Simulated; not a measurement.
All cells below were computed with r2SCAN (plane-wave PAW, no spin polarisation, atoms fixed as given).

**Question.** Rank them by the largest force on an atom, smallest first.
A.
GaAgSe2 (500 eV, 5×5×5 mesh on the cell that ran, as a rule the primitive one, fermi-dirac 0.1 eV)
Space group I-42d (No. 122). a = 5.974 Å, b = 5.974 Å, c = 10.689 Å, α = 90.00°, β = 90.00°, γ = 90.00°
```
atom  site  symmetry       x       y       z
  Ag    4a      -4..  0.0000  0.0000  0.0000
  Ga    4b      -4..  0.5000  0.5000  0.0000
  Se    8d       .2.  0.8040  0.7500  0.6250
```
B.
Th (500 eV, 10×10×6 mesh on the cell that ran, as a rule the primitive one, fermi-dirac 0.1027 eV)
```
Th
1.0
     3.78436    0.00000    0.00000
    -1.89218    3.27736    0.00000
     0.00000    0.00000    6.07641
Th
2
Direct
  0.33330 0.66670 0.25000
  0.66660 0.33330 0.75000
```
C.
YBi2IO4 (500 eV, 7×7×3 mesh on the cell that ran, as a rule the primitive one, cold 0.0236 eV)
Space group P4/mmm (No. 123). a = 3.908 Å, b = 3.908 Å, c = 9.578 Å, α = 90.00°, β = 90.00°, γ = 90.00°
```json
{"atom": "Bi", "site": "2h", "symmetry": "4mm", "x": "0.5000", "y": "0.5000", "z": "0.7414"}
{"atom": "Y", "site": "1a", "symmetry": "4/mmm", "x": "0.0000", "y": "0.0000", "z": "0.0000"}
{"atom": "I", "site": "1b", "symmetry": "4/mmm", "x": "0.0000", "y": "0.0000", "z": "0.5000"}
{"atom": "O", "site": "4i", "symmetry": "2mm.", "x": "0.5000", "y": "0.0000", "z": "0.8580"}
```

**Answer.** B (0.00 eV/Å), C (0.54 eV/Å), A (1.33 eV/Å).

Origins: Th, a known structure type with other elements, at an estimated volume; GaAgSe2, a known structure type with other elements, at an estimated volume; YBi2IO4, a database entry at a rescaled volume.

Cost: 3 timed runs behind this (inputs of 2 to 8 atoms) took 22 s to 2.2 min of wall time each, on one thread (processor not recorded). The program was a development build.
